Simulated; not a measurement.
# TiS: energy against total moment

How does the energy of TiS change when the total moment of the cell is held at chosen values, and does the free SCF sit at the minimum of that curve? We look at TiS: the deposited crystal structure (space group P6_3/mmc), with 4 atoms per cell. Source: COD entry 9008918; the sample's temperature and pressure aren't taken into account.

Computed with an electronic-structure code (DFT PBE, PAW, plane waves, scalar-relativistic, unless a step's input says otherwise).

## Step 1: The starting structure

It takes space group P6_3/mmc (No. 194, hexagonal). Conventional cell: a = 3.300 Å, b = 3.300 Å, c = 6.440 Å, α = 90.00°, β = 90.00°, γ = 120.00°. Around Ti (site symmetry -3m) lie 6 S at 2.49 Å. Around S (site symmetry -6m2) lie 6 Ti at 2.49 Å.

Structure file:

```cif
data_structure
_symmetry_space_group_name_H-M 'P6_3/mmc'
_symmetry_Int_Tables_number 194
_cell_length_a 3.3000
_cell_length_b 3.3000
_cell_length_c 6.4400
_cell_angle_alpha 90.000
_cell_angle_beta 90.000
_cell_angle_gamma 120.000
_cell_volume 60.74
loop_
_atom_site_label
_atom_site_type_symbol
_atom_site_symmetry_multiplicity
_atom_site_Wyckoff_symbol
_atom_site_fract_x
_atom_site_fract_y
_atom_site_fract_z
_atom_site_occupancy
Ti1 Ti 2 a 0.00000 0.00000 0.00000 1
S1 S 2 c 0.33333 0.66667 0.25000 1
```

In tables a label like S4 counts atoms in the order of input.yaml; a structure file may count by element.

Each fixed run starts with its moment spread in parallel over the d and f atoms; the search for lower states is off.

Site moments are integrals over atomic spheres and don't add up to the total.

## Step 2: Parallel moments, free total moment

input.yaml reads:

```yaml
crystal:
  lattice:
    - [3.29999834, 0.0, 0.0]
    - [-1.64999917, 2.8578824, 0.0]
    - [0.0, 0.0, 6.44]
  atoms:
    - { symbol: Ti, position: [0.0, 0.0, 0.0], spin: 1.0 }
    - { symbol: Ti, position: [0.0, 0.0, 0.5], spin: 1.0 }
    - { symbol: S, position: [0.33333333, 0.66666667, 0.25] }
    - { symbol: S, position: [0.66666667, 0.33333333, 0.75] }
magnetization:
  spin_polarized: true
hamiltonian:
  xc: pbe
  pseudopotentials: { kind: paw }
basis:
  ecutwfc: 420
kpoints:
  mp_grid: { grid: [7, 7, 3] }
scf:
  occupations: { method: fermi_dirac, width: 0.02 }
  lower_state_search: "off"
output:
  forces: true
  stress: true
```

The program printed, shortened:

```text
[...]
Pseudopotentials: kind: paw
Pseudopotential: Ti, paw, valence charge 12, recommended cutoff 420 eV (normal), Ti.paw
Pseudopotential: S, paw, valence charge 6, recommended cutoff 420 eV (normal), S.paw
Functional definition: PBE
[...]
Crystal: 4 atoms, lattice volume = 60.736 Å³
Basis set: ecut = 420 eV, 1221 PW (Γ), exchange–correlation on 48×48×90 points (8 copies of the dense FFT grid, shifted against one another)
Bands: 23, of which v1, the nominal top of the filled ones, is band 18 counted from 1 (17 counted from 0)
Symmetry: 24 space group operations
Space group: P63/mmc (ITA 194), of the structure as read, at distance tolerance 3.9e-5 Å
Magnetic group: BNS 194.263 (UNI 1493), of the structure as read, at distance tolerance 3.9e-5 Å
k-points: 16 of 147
[...]
Starting moments: Σ|m| = 2 μB on 2 of 4 sites
[...]
SCF iter   1: F=—  HF=-6809.351925 eV  |F-HF|=—  |Δ(HF+E_count)|=         —  Δρ=5.00e-2 (↑2.52e-2 ↓5.00e-2)  dr2=1.84e0  dr2_m=5.74e-1  M=0.734 μB ∫|m|=0.939 μB  β_m=0.30  ethr=3.10e-3  ⟨swp⟩=5.3  Hψ=3266  notcnv=0
[...]
spin=Collinear: Resta preconditioning applied to the charge; magnetization (m = ρ↑ − ρ↓) channel mixes plain (no charge-response kernel on spin).
[...]
spin-set hold released at iteration 8 (site moments contracting): the magnetisation degrees of freedom join the quasi-Newton model from the next iteration; the mixer history was flushed
[...]
SCF iter  18: F=-6809.231791 eV  HF=-6809.231791 eV  |F-HF|=0.00e0  |Δ(HF+E_count)|=  5.88e-10  Δρ=4.08e-8 (↑4.08e-8 ↓4.01e-8)  dr2=2.93e-12  dr2_m=1.90e-13  M=-0.000 μB ∫|m|=0.000 μB  ethr=1.00e-12  ⟨swp⟩=1.0  Hψ=2178  notcnv=0
WARN: the starting moments were not kept: the SCF closed with an absolute magnetisation of 5.6e-6 μB, where they sum to 2 μB in size (2 sites). That is at most 0.1 of that sum. Measured as dr2_m measures the in/out step, that magnetisation stands 6.8e-12 eV from none, at or under the [...]
SCF converged after 18 iterations
Magnetization: -0.0000 μB (18.0000 up, 18.0000 down)
Absolute magnetization: 0.0000 μB (∫|ρ↑−ρ↓|, with the PAW one-centre terms)
Spin contamination: 0.0000 ħ² per cell (⟨S²⟩ above its minimum at these occupations)
Per-site moments (μB) at R_I (Å): [(-1.9819551342069936e-6, 1.0289453740698304), (-1.981955134244455e-6, 1.0289453740698304), (1.7349861932160465e-8, 1.0289453740698304), (1.734986189769762e-8, 1.0289453740698304)]
Free energy (F): -6809.231791 eV
[...]
E sigma→0 (E₀):  -6809.229412 eV
Entropy (-TS):   -0.004757 eV (-1.189 meV/atom)
Fermi energy:    13.450152 eV
[...]
--- Forces (eV/Å), atoms counted from 1 ---
  atom   1  Ti     0.00000000     0.00000000    -0.00000000
  atom   2  Ti     0.00000000     0.00000000     0.00000000
  atom   3  S      0.00000000     0.00000000     0.00000000
  atom   4  S      0.00000000    -0.00000000     0.00000000
[...]
--- Stress (GPa, compression-positive) ---
       -3.202881       0.000000       0.000000
       -0.000000      -3.202881       0.000000
        0.000000       0.000000      -1.465578
  P = ⅓ Tr σ = -2.6238 GPa (-26.238 kbar)
```

Run time: 3 s. Hardware: 2 threads of an Arm CPU, shared host; peak memory 0.33 GiB.

Site moments Ti1 0.00, Ti2 0.00 μB, total 0.00 μB.

## Step 3: Total moment fixed at 0.0 μB

input.yaml, as its differences from that of step 2:

```diff
@@ -6,4 +6,4 @@
   atoms:
-    - { symbol: Ti, position: [0.0, 0.0, 0.0], spin: 1.0 }
-    - { symbol: Ti, position: [0.0, 0.0, 0.5], spin: 1.0 }
+    - { symbol: Ti, position: [0.0, 0.0, 0.0] }
+    - { symbol: Ti, position: [0.0, 0.0, 0.5] }
     - { symbol: S, position: [0.33333333, 0.66666667, 0.25] }
@@ -12,2 +12,4 @@
   spin_polarized: true
+  initial_magnetization: 0.0
+  spin_locking: { lock_magnetization: hard }
 hamiltonian:
@@ -22,2 +24,3 @@
   lower_state_search: "off"
+  max_iter: 150
 output:
```

The program printed, shortened:

```text
Warning: output.stress: scf.convergence.dr2_threshold = 1e-7 eV (the SCF's general default) is looser than the 4e-10 eV advised for a printed stress (1e-10 eV for each atom of the cell: 4). What an SCF threshold leaves in a stress goes as its square root, and in the free energy as the [...]
[... 11 lines as in an earlier run ...]
Bands: 22, of which v1, the nominal top of the filled ones, is band 18 counted from 1 (17 counted from 0)
[... 11 lines as in an earlier run ...]
SCF iter   1: F=—  HF=-6809.613271 eV  |F-HF|=—  |Δ(HF+E_count)|=         —  Δρ=2.27e-2 (↑2.27e-2 ↓2.27e-2)  dr2=1.76e0  dr2_m=0.00e0  M=0.000 μB ∫|m|=0.000 μB  β_m=0.30  ethr=3.10e-3  ⟨swp⟩=5.3  Hψ=1568  notcnv=0
[...]
spin=Collinear: Kerker preconditioning applied to the charge; magnetization (m = ρ↑ − ρ↓) channel mixes plain (no charge-response kernel on spin).
[...]
Magnetization: 0.0000 μB (18.0000 up, 18.0000 down)
Absolute magnetization: 0.0000 μB (∫|ρ↑−ρ↓|)
Spin contamination: 0.0000 ħ² per cell (⟨S²⟩ above its minimum at these occupations)
Per-site moments (μB) at R_I (Å): [(0.0, 1.0289453740698304), (0.0, 1.0289453740698304), (0.0, 1.0289453740698304), (0.0, 1.0289453740698304)]
Free energy (F): -6809.231791 eV
[...]
E sigma→0 (E₀):  -6809.229412 eV
Entropy (-TS):   -0.004757 eV (-1.189 meV/atom)
Fermi energy:    13.450213 (↑ 13.450213, ↓ 13.450213) eV
[...]
--- Forces (eV/Å), atoms counted from 1 ---
  atom   1  Ti     0.00000000     0.00000000     0.00000000
  atom   2  Ti     0.00000000     0.00000000     0.00000000
  atom   3  S      0.00000000     0.00000000     0.00000000
  atom   4  S     -0.00000000    -0.00000000     0.00000000
[...]
--- Stress (GPa, compression-positive) ---
       -3.203190       0.000000       0.000000
        0.000000      -3.203190       0.000000
        0.000000       0.000000      -1.465177
  P = ⅓ Tr σ = -2.6239 GPa (-26.239 kbar)
```

It took 0.83 s on 2 threads of an Arm CPU, shared host; peak memory 0.32 GiB.

Site moments Ti1 0.00, Ti2 0.00 μB, total 0.00 μB; the free energy is that of step 2 within 0.5 meV.

## Step 4: Total moment fixed at 0.3 μB

input.yaml, as its differences from that of step 3:

```diff
@@ -6,4 +6,4 @@
   atoms:
-    - { symbol: Ti, position: [0.0, 0.0, 0.0] }
-    - { symbol: Ti, position: [0.0, 0.0, 0.5] }
+    - { symbol: Ti, position: [0.0, 0.0, 0.0], spin: 0.15 }
+    - { symbol: Ti, position: [0.0, 0.0, 0.5], spin: 0.15 }
     - { symbol: S, position: [0.33333333, 0.66666667, 0.25] }
@@ -12,3 +12,3 @@
   spin_polarized: true
-  initial_magnetization: 0.0
+  initial_magnetization: 0.3
   spin_locking: { lock_magnetization: hard }
```

The program printed, shortened:

```text
[... 23 lines as in an earlier run ...]
Starting moments: Σ|m| = 0.3 μB on 2 of 4 sites
[... 2 lines as in an earlier run ...]
SCF iter   1: F=—  HF=-6809.599935 eV  |F-HF|=—  |Δ(HF+E_count)|=         —  Δρ=2.35e-2 (↑2.23e-2 ↓2.35e-2)  dr2=1.77e0  dr2_m=2.94e-3  M=0.300 μB ∫|m|=0.314 μB  β_m=0.30  ethr=3.10e-3  ⟨swp⟩=5.3  Hψ=3261  notcnv=0
[...]
[... 1 line as in an earlier run ...]
[...]
SCF iter   9: F=-6809.222348 eV  HF=-6809.222348 eV  |F-HF|=8.93e-10  |Δ(HF+E_count)|=   3.46e-9  Δρ=6.50e-7 (↑6.50e-7 ↓6.26e-7)  dr2=1.39e-9  dr2_m=1.32e-12  M=0.300 μB ∫|m|=0.317 μB  ethr=6.17e-11  ⟨swp⟩=1.9  Hψ=2175  notcnv=0
[...]
SCF converged after 9 iterations
[... 1 line as in an earlier run ...]
Magnetization: 0.3000 μB (18.1500 up, 17.8500 down)
Absolute magnetization: 0.3169 μB (∫|ρ↑−ρ↓|, with the PAW one-centre terms)
Spin contamination: 0.0005 ħ² per cell (⟨S²⟩ above its minimum at these occupations)
Per-site moments (μB) at R_I (Å): [(0.11193293935982782, 1.0289453740698304), (0.11193293935982786, 1.0289453740698304), (-0.0020371204180057137, 1.0289453740698304), (-0.00203712041800555, 1.0289453740698304)]
Free energy (F): -6809.222348 eV
[...]
E sigma→0 (E₀):  -6809.220580 eV
Entropy (-TS):   -0.003536 eV (-0.884 meV/atom)
Fermi energy:    13.472839 (↑ 13.562915, ↓ 13.382763) eV
[... 15 lines left out: energy terms ...]
--- Forces (eV/Å), atoms counted from 1 ---
  atom   1  Ti     0.00000000    -0.00000000    -0.00000000
  atom   2  Ti     0.00000000    -0.00000000    -0.00000000
  atom   3  S      0.00000000     0.00000000     0.00000000
  atom   4  S     -0.00000000    -0.00000000     0.00000000
[...]
--- Stress (GPa, compression-positive) ---
       -3.118004       0.000000       0.000000
       -0.000000      -3.118004       0.000000
        0.000000       0.000000      -1.386997
  P = ⅓ Tr σ = -2.5410 GPa (-25.410 kbar)
```

Wall time 1.6 s (2 threads of an Arm CPU, shared host); peak memory 0.33 GiB.

Site moments Ti1 0.11, Ti2 0.11 μB, total 0.30 μB; the free energy is 9 meV per cell above that of step 2.

## Step 5: Total moment fixed at 0.6 μB

input.yaml, as its differences from that of step 4:

```diff
@@ -6,4 +6,4 @@
   atoms:
-    - { symbol: Ti, position: [0.0, 0.0, 0.0], spin: 0.15 }
-    - { symbol: Ti, position: [0.0, 0.0, 0.5], spin: 0.15 }
+    - { symbol: Ti, position: [0.0, 0.0, 0.0], spin: 0.3 }
+    - { symbol: Ti, position: [0.0, 0.0, 0.5], spin: 0.3 }
     - { symbol: S, position: [0.33333333, 0.66666667, 0.25] }
@@ -12,3 +12,3 @@
   spin_polarized: true
-  initial_magnetization: 0.3
+  initial_magnetization: 0.6
   spin_locking: { lock_magnetization: hard }
```

The program printed, shortened:

```text
[... 23 lines as in an earlier run ...]
Starting moments: Σ|m| = 0.6 μB on 2 of 4 sites
[... 2 lines as in an earlier run ...]
SCF iter   1: F=—  HF=-6809.561933 eV  |F-HF|=—  |Δ(HF+E_count)|=         —  Δρ=2.45e-2 (↑2.20e-2 ↓2.45e-2)  dr2=1.79e0  dr2_m=9.85e-3  M=0.600 μB ∫|m|=0.625 μB  β_m=0.30  ethr=3.10e-3  ⟨swp⟩=5.3  Hψ=3263  notcnv=0
[...]
[... 1 line as in an earlier run ...]
[...]
[... 1 line as in an earlier run ...]
[...]
SCF iter   9: F=-6809.190612 eV  HF=-6809.190612 eV  |F-HF|=6.28e-11  |Δ(HF+E_count)|=   3.35e-9  Δρ=3.11e-7 (↑2.54e-7 ↓3.11e-7)  dr2=1.82e-10  dr2_m=5.35e-12  M=0.600 μB ∫|m|=0.625 μB  ethr=5.11e-11  ⟨swp⟩=1.9  Hψ=2198  notcnv=0
[...]
SCF converged after 9 iterations
[... 1 line as in an earlier run ...]
Magnetization: 0.6000 μB (18.3000 up, 17.7000 down)
Absolute magnetization: 0.6252 μB (∫|ρ↑−ρ↓|, with the PAW one-centre terms)
Spin contamination: 0.0018 ħ² per cell (⟨S²⟩ above its minimum at these occupations)
Per-site moments (μB) at R_I (Å): [(0.2198071328004472, 1.0289453740698304), (0.21980713280044717, 1.0289453740698304), (-0.002093961295414079, 1.0289453740698304), (-0.0020939612954140527, 1.0289453740698304)]
Free energy (F): -6809.190612 eV
[...]
E sigma→0 (E₀):  -6809.189252 eV
Entropy (-TS):   -0.002720 eV (-0.680 meV/atom)
Fermi energy:    13.496947 (↑ 13.631044, ↓ 13.362850) eV
[... 15 lines left out: energy terms ...]
--- Forces (eV/Å), atoms counted from 1 ---
  atom   1  Ti     0.00000000     0.00000000    -0.00000000
  atom   2  Ti     0.00000000     0.00000000     0.00000000
  atom   3  S      0.00000000     0.00000000     0.00000000
  atom   4  S      0.00000000    -0.00000000     0.00000000
[...]
--- Stress (GPa, compression-positive) ---
       -2.148600      -0.000000       0.000000
        0.000000      -2.148600       0.000000
        0.000000       0.000000      -2.426456
  P = ⅓ Tr σ = -2.2412 GPa (-22.412 kbar)
```

Run time: 1.6 s. Hardware: 2 threads of an Arm CPU, shared host; peak memory 0.33 GiB.

Moments: Ti1 0.22, Ti2 0.22 μB; total 0.60 μB per cell; the free energy is 41 meV per cell above that of step 2.

## Step 6: Total moment fixed at 0.9 μB

input.yaml, as its differences from that of step 5:

```diff
@@ -6,4 +6,4 @@
   atoms:
-    - { symbol: Ti, position: [0.0, 0.0, 0.0], spin: 0.3 }
-    - { symbol: Ti, position: [0.0, 0.0, 0.5], spin: 0.3 }
+    - { symbol: Ti, position: [0.0, 0.0, 0.0], spin: 0.45 }
+    - { symbol: Ti, position: [0.0, 0.0, 0.5], spin: 0.45 }
     - { symbol: S, position: [0.33333333, 0.66666667, 0.25] }
@@ -12,3 +12,3 @@
   spin_polarized: true
-  initial_magnetization: 0.6
+  initial_magnetization: 0.9
   spin_locking: { lock_magnetization: hard }
```

The program printed, shortened:

```text
[... 23 lines as in an earlier run ...]
Starting moments: Σ|m| = 0.9 μB on 2 of 4 sites
[... 2 lines as in an earlier run ...]
SCF iter   1: F=—  HF=-6809.494815 eV  |F-HF|=—  |Δ(HF+E_count)|=         —  Δρ=2.59e-2 (↑2.15e-2 ↓2.59e-2)  dr2=1.82e0  dr2_m=2.08e-2  M=0.900 μB ∫|m|=0.929 μB  β_m=0.30  ethr=3.10e-3  ⟨swp⟩=5.3  Hψ=3260  notcnv=0
[...]
[... 1 line as in an earlier run ...]
[...]
SCF iter   9: F=-6809.133008 eV  HF=-6809.133008 eV  |F-HF|=1.49e-9  |Δ(HF+E_count)|=   6.57e-9  Δρ=9.88e-7 (↑9.88e-7 ↓8.03e-7)  dr2=2.25e-9  dr2_m=2.64e-11  M=0.900 μB ∫|m|=0.926 μB  ethr=1.30e-10  ⟨swp⟩=1.7  Hψ=2223  notcnv=0
[...]
SCF converged after 9 iterations
[... 1 line as in an earlier run ...]
Magnetization: 0.9000 μB (18.4500 up, 17.5500 down)
Absolute magnetization: 0.9260 μB (∫|ρ↑−ρ↓|, with the PAW one-centre terms)
Spin contamination: 0.0032 ħ² per cell (⟨S²⟩ above its minimum at these occupations)
Per-site moments (μB) at R_I (Å): [(0.32572118613215595, 1.0289453740698304), (0.32572118613215606, 1.0289453740698304), (0.001096570404554196, 1.0289453740698304), (0.001096570404554259, 1.0289453740698304)]
Free energy (F): -6809.133008 eV
[...]
E sigma→0 (E₀):  -6809.129692 eV
Entropy (-TS):   -0.006632 eV (-1.658 meV/atom)
Fermi energy:    13.530349 (↑ 13.740742, ↓ 13.319955) eV
[... 15 lines left out: energy terms ...]
--- Forces (eV/Å), atoms counted from 1 ---
  atom   1  Ti     0.00000000    -0.00000000     0.00000000
  atom   2  Ti     0.00000000    -0.00000000     0.00000000
  atom   3  S      0.00000000     0.00000000     0.00000000
  atom   4  S     -0.00000000    -0.00000000     0.00000000
[...]
--- Stress (GPa, compression-positive) ---
       -1.135331       0.000000       0.000000
        0.000000      -1.135331       0.000000
        0.000000       0.000000      -2.818071
  P = ⅓ Tr σ = -1.6962 GPa (-16.962 kbar)
```

Wall time 1.6 s (2 threads of an Arm CPU, shared host); peak memory 0.33 GiB.

Site moments Ti1 0.33, Ti2 0.33 μB, total 0.90 μB; the free energy is 99 meV per cell above that of step 2.

## Step 7: Total moment fixed at 1.2 μB

input.yaml, as its differences from that of step 6:

```diff
@@ -6,4 +6,4 @@
   atoms:
-    - { symbol: Ti, position: [0.0, 0.0, 0.0], spin: 0.45 }
-    - { symbol: Ti, position: [0.0, 0.0, 0.5], spin: 0.45 }
+    - { symbol: Ti, position: [0.0, 0.0, 0.0], spin: 0.6 }
+    - { symbol: Ti, position: [0.0, 0.0, 0.5], spin: 0.6 }
     - { symbol: S, position: [0.33333333, 0.66666667, 0.25] }
@@ -12,3 +12,3 @@
   spin_polarized: true
-  initial_magnetization: 0.9
+  initial_magnetization: 1.2
   spin_locking: { lock_magnetization: hard }
```

The program printed, shortened:

```text
[... 23 lines as in an earlier run ...]
Starting moments: Σ|m| = 1.2 μB on 2 of 4 sites
[... 2 lines as in an earlier run ...]
SCF iter   1: F=—  HF=-6809.417321 eV  |F-HF|=—  |Δ(HF+E_count)|=         —  Δρ=2.76e-2 (↑2.13e-2 ↓2.76e-2)  dr2=1.87e0  dr2_m=3.71e-2  M=1.200 μB ∫|m|=1.237 μB  β_m=0.30  ethr=3.10e-3  ⟨swp⟩=5.3  Hψ=3260  notcnv=0
[...]
[... 1 line as in an earlier run ...]
[...]
SCF iter   8: F=-6809.067678 eV  HF=-6809.067678 eV  |F-HF|=8.70e-9  |Δ(HF+E_count)|=   3.43e-8  Δρ=2.65e-6 (↑2.65e-6 ↓2.54e-6)  dr2=1.69e-8  dr2_m=4.56e-10  M=1.200 μB ∫|m|=1.229 μB  ethr=2.78e-10  ⟨swp⟩=4.0  Hψ=2281  notcnv=0
[...]
SCF converged after 8 iterations
[... 1 line as in an earlier run ...]
Magnetization: 1.2000 μB (18.6000 up, 17.4000 down)
Absolute magnetization: 1.2301 μB (∫|ρ↑−ρ↓|, with the PAW one-centre terms)
Spin contamination: 0.0047 ħ² per cell (⟨S²⟩ above its minimum at these occupations)
Per-site moments (μB) at R_I (Å): [(0.42783514840210246, 1.0289453740698304), (0.4278351484021023, 1.0289453740698304), (0.0029976275353342406, 1.0289453740698304), (0.0029976275353343247, 1.0289453740698304)]
Free energy (F): -6809.067678 eV
[...]
E sigma→0 (E₀):  -6809.064712 eV
Entropy (-TS):   -0.005932 eV (-1.483 meV/atom)
Fermi energy:    13.516785 (↑ 13.743950, ↓ 13.289621) eV
[... 15 lines left out: energy terms ...]
--- Forces (eV/Å), atoms counted from 1 ---
  atom   1  Ti     0.00000000     0.00000000     0.00000000
  atom   2  Ti     0.00000000     0.00000000     0.00000000
  atom   3  S      0.00000000     0.00000000     0.00000000
  atom   4  S      0.00000000    -0.00000000     0.00000000
[...]
--- Stress (GPa, compression-positive) ---
        0.005255      -0.000000       0.000000
        0.000000       0.005255       0.000000
        0.000000       0.000000      -3.135424
  P = ⅓ Tr σ = -1.0416 GPa (-10.416 kbar)
```

It took 1.5 s on 2 threads of an Arm CPU, shared host; peak memory 0.33 GiB.

Moments: Ti1 0.43, Ti2 0.43 μB; total 1.20 μB per cell; the free energy is 164 meV per cell above that of step 2.

## Step 8: Total moment fixed at 0.15 μB

input.yaml, as its differences from that of step 7:

```diff
@@ -6,4 +6,4 @@
   atoms:
-    - { symbol: Ti, position: [0.0, 0.0, 0.0], spin: 0.6 }
-    - { symbol: Ti, position: [0.0, 0.0, 0.5], spin: 0.6 }
+    - { symbol: Ti, position: [0.0, 0.0, 0.0], spin: 0.075 }
+    - { symbol: Ti, position: [0.0, 0.0, 0.5], spin: 0.075 }
     - { symbol: S, position: [0.33333333, 0.66666667, 0.25] }
@@ -12,3 +12,3 @@
   spin_polarized: true
-  initial_magnetization: 1.2
+  initial_magnetization: 0.15
   spin_locking: { lock_magnetization: hard }
```

The program printed, shortened:

```text
[... 23 lines as in an earlier run ...]
Starting moments: Σ|m| = 0.15 μB on 2 of 4 sites
[... 2 lines as in an earlier run ...]
SCF iter   1: F=—  HF=-6809.610651 eV  |F-HF|=—  |Δ(HF+E_count)|=         —  Δρ=2.31e-2 (↑2.24e-2 ↓2.31e-2)  dr2=1.76e0  dr2_m=8.60e-4  M=0.150 μB ∫|m|=0.157 μB  β_m=0.30  ethr=3.10e-3  ⟨swp⟩=5.3  Hψ=3268  notcnv=0
[...]
[... 1 line as in an earlier run ...]
[...]
SCF iter   8: F=-6809.231148 eV  HF=-6809.231148 eV  |F-HF|=1.11e-8  |Δ(HF+E_count)|=   2.37e-8  Δρ=2.80e-6 (↑2.80e-6 ↓2.70e-6)  dr2=1.84e-8  dr2_m=3.41e-11  M=0.150 μB ∫|m|=0.158 μB  ethr=2.78e-10  ⟨swp⟩=4.0  Hψ=2201  notcnv=0
[...]
SCF converged after 8 iterations
[... 1 line as in an earlier run ...]
Magnetization: 0.1500 μB (18.0750 up, 17.9250 down)
Absolute magnetization: 0.1577 μB (∫|ρ↑−ρ↓|, with the PAW one-centre terms)
Spin contamination: 0.0001 ħ² per cell (⟨S²⟩ above its minimum at these occupations)
Per-site moments (μB) at R_I (Å): [(0.0549868135564168, 1.0289453740698304), (0.05498681355641673, 1.0289453740698304), (-0.0005748110204071923, 1.0289453740698304), (-0.0005748110204071789, 1.0289453740698304)]
Free energy (F): -6809.231148 eV
[...]
E sigma→0 (E₀):  -6809.229647 eV
Entropy (-TS):   -0.003002 eV (-0.750 meV/atom)
Fermi energy:    13.458676 (↑ 13.472877, ↓ 13.444475) eV
[... 15 lines left out: energy terms ...]
--- Forces (eV/Å), atoms counted from 1 ---
  atom   1  Ti     0.00000000    -0.00000000     0.00000000
  atom   2  Ti     0.00000000    -0.00000000     0.00000000
  atom   3  S      0.00000000     0.00000000     0.00000000
  atom   4  S      0.00000000    -0.00000000     0.00000000
[...]
--- Stress (GPa, compression-positive) ---
       -3.268764       0.000000       0.000000
        0.000000      -3.268764       0.000000
        0.000000       0.000000      -1.274099
  P = ⅓ Tr σ = -2.6039 GPa (-26.039 kbar)
```

Run time: 1.4 s. Hardware: 2 threads of an Arm CPU, shared host; peak memory 0.32 GiB.

Site moments Ti1 0.05, Ti2 0.05 μB, total 0.15 μB; the free energy is 1 meV per cell above that of step 2.

(Continued in part 2 of 2.)
